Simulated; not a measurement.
**A run on C that went wrong**

Intended: C, r2SCAN, plane waves and PAW. The input:

```yaml
crystal:
  lattice:
    - [1.22804797, -2.12706182, 0.0]
    - [1.22804797, 2.12706182, 0.0]
    - [0.0, 0.0, 7.17326776]
  atoms:
    - { symbol: C, position: [0.08337946, 0.91662054, 0.7531376] }
    - { symbol: C, position: [0.58337946, 0.41662054, 0.2468624] }
    - { symbol: C, position: [0.91662054, 0.08337946, 0.2468624] }
    - { symbol: C, position: [0.41662054, 0.58337946, 0.7531376] }
basis:
  ecutwfc: 500
kpoints:
  mp_grid: { grid: [18, 18, 6] }
hamiltonian:
  xc: optb88
scf:
  occupations: { method: gaussian, width: 0.1 }
output:
  forces: true
  stress: true
  eigenvalues: true
```

Command:

```bash
dft run input.yaml --threads 1 --pin off --max-ram 2560MiB --backend cpu --events-out ev --progress --plain --runs-dir out
```

The program printed:

```text
Error: YAML parse error: error: line 16 column 7: hamiltonian.xc: unknown variant `optb88`, expected one of `lda`, `lda-pw`, `pw92`, `pbe`, `pbesol`, `rpbe`, `revpbe`, `blyp`, `pbe0`, `revpbe0`, `b3lyp`, `b3lyp5`, `hse06`, `wpbeh`, `hiss`, `lc_wpbe`, `cam_b3lyp`, `hf`, `r2scan`, `r2scanh`, `r2scan0`, `r2scan50`
  --> <input>:16:7
   |
14 |   mp_grid: { grid: [18, 18, 6] }
15 | hamiltonian:
16 |   xc: optb88
   |       ^ hamiltonian.xc: unknown variant `optb88`, expected one of `lda`, `lda-pw`, `pw92`, `pbe`, `pbesol`, `rpbe`, `revpbe`, `blyp`, `pbe0`, `revpbe0`, `b3lyp`, `b3lyp5`, `hse06`, `wpbeh`, `hiss`, `lc_wpbe`, `cam_b3lyp`, `hf`, `r2scan`, `r2scanh`, `r2scan0`, `r2scan50`
17 | scf:
18 |   occupations: { method: gaussian, width: 0.1 }
   |
```

Question: Which fault does the input hold?
A. Starting moments far too small
B. A relaxation cut at too few steps
C. A cutoff far under the potentials' need
D. Spin-orbit coupling without non-collinear spin
E. A functional's name that the program doesn't know

Answer: E. The name isn't in the program's list. The cure is a listed name.

Mended input, as a difference:

```diff
 hamiltonian:
-  xc: optb88
+  xc: r2scan
```

With the mended input the run converges and gives a largest force of 0.023 eV/Å, a pressure of -0.12 GPa.

Time of the mended run: 11 s on 1 thread of Intel(R) Xeon(R) 6975P-C (Granite Rapids), on a shared host, peak memory 0.55 GiB.

This form isn't the element's structure at ambient conditions.